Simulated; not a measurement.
Computed with an electronic-structure code, DFT, PBE, PAW with the program's default frozen-core files, scalar-relativistic.

Each compound is held at the geometry listed; prototypes and MP cells needn't be known phases (conventional cell, sites, settings):

Gd2SeO2: P-3m1, a = 3.87 Å, b = 3.87 Å, c = 6.85 Å, α = 90.00°, β = 90.00°, γ = 120.00°; Gd 2d (0.333 0.667 0.290), Se 1a (0.000 0.000 0.000), O 2d (0.333 0.667 0.620); COD 2310835, reported; 10×10×5 k mesh, smearing 0.05 eV, cell moment 14.0 μB from parallel starts
CuO: Pm-3m, a = 2.64 Å, b = 2.64 Å, c = 2.64 Å, α = 90.00°, β = 90.00°, γ = 90.00°; Cu 1a (0.000 0.000 0.000), O 1b (0.500 0.500 0.500); CsCl type, relaxed by us; 12×12×12 k mesh, smearing 0.08 eV, no spin
CdO: Pm-3m, a = 2.93 Å, b = 2.93 Å, c = 2.93 Å, α = 90.00°, β = 90.00°, γ = 90.00°; Cd 1a (0.000 0.000 0.000), O 1b (0.500 0.500 0.500); CsCl type, relaxed by us; 13×13×13 k mesh, smearing 0.03 eV, no spin
NiO2: R-3m, a = 2.80 Å, b = 2.80 Å, c = 20.92 Å, α = 90.00°, β = 90.00°, γ = 120.00°; Ni 3a (0.000 0.000 0.000), O 6c (0.667 0.333 0.955); MP-relaxed cell mp-35925; 11×11×11 k mesh, smearing 0.03 eV, no spin

Semilocal functionals without a Hubbard term describe localised f shells poorly; where the shell is localised, the real material differs.

Semilocal functionals give too small gaps and can close them; gaps under 0.4 eV may also close off the mesh.

Spin–orbit coupling is left out, though it moves levels of the heavy atoms by tenths of an eV or more.

(1) Order by the Bader charge on O, lowest value first.
A. Gd2SeO2 (P-3m1)
B. CuO (Pm-3m)
C. NiO2 (R-3m)
D. CdO (Pm-3m)

Results:

(1) A (-1.33 e), D (-1.11 e), B (-0.95 e), C (-0.72 e).

Run times: 4 timed runs behind this (inputs of 2 to 5 atoms) needed 10 to 37 s of wall time each, on 1 to 2 threads of Arm Neoverse V2 (where recorded). Launch command of the longest: `dft run input.yaml --threads 1 --pin off --max-ram 4096MiB --backend cpu --events-out ev --progress --plain --runs-dir out`. Some hosts were shared, so the times are rough. The program was a development build.
